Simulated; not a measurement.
Input of a run:

File input.yaml:

```yaml
crystal:
  lattice:
    - [0.0, 2.97239522, 2.97239522]
    - [2.97239522, 0.0, 2.97239522]
    - [2.97239522, 2.97239522, 0.0]
  atoms:
    - { symbol: Te, position: [0.5, 0.5, 0.5] }
    - { symbol: Mg, position: [0.0, 0.0, 0.0] }
kpoints:
  mp_grid: { grid: [8, 8, 8] }
scf:
  occupations: { method: gaussian, width: 0.02 }
hamiltonian:
  xc: lda
  pseudopotentials: { kind: all_electron, lapw: { basis_error: 0.001 } }
output:
  forces: true
  stress: true
  eigenvalues: true
```

Potentials or basis: all-electron LAPW, scalar-relativistic.

The run is started by

```bash
$ dft run input.yaml --threads 1 --pin off --max-ram 3072MiB --backend cpu --events-out ev --progress --plain --runs-dir out
```

Task: Predict the band gap on the k mesh.

Result: 0.36 eV, indirect (least direct gap 2.01 eV).

Task: What does it give for the pressure?

Result: -2.4 GPa.

Caveat: spin-orbit coupling is left out, which moves the levels of the heavy elements. A k mesh can miss the band edges.

Run time: the LDA single point behind this (2 atoms in its input) took 3.8 s of wall time on one thread of Arm Neoverse V2, with a peak memory of 0.24 GiB. The host was shared, so the time is rough. The program was a development build.
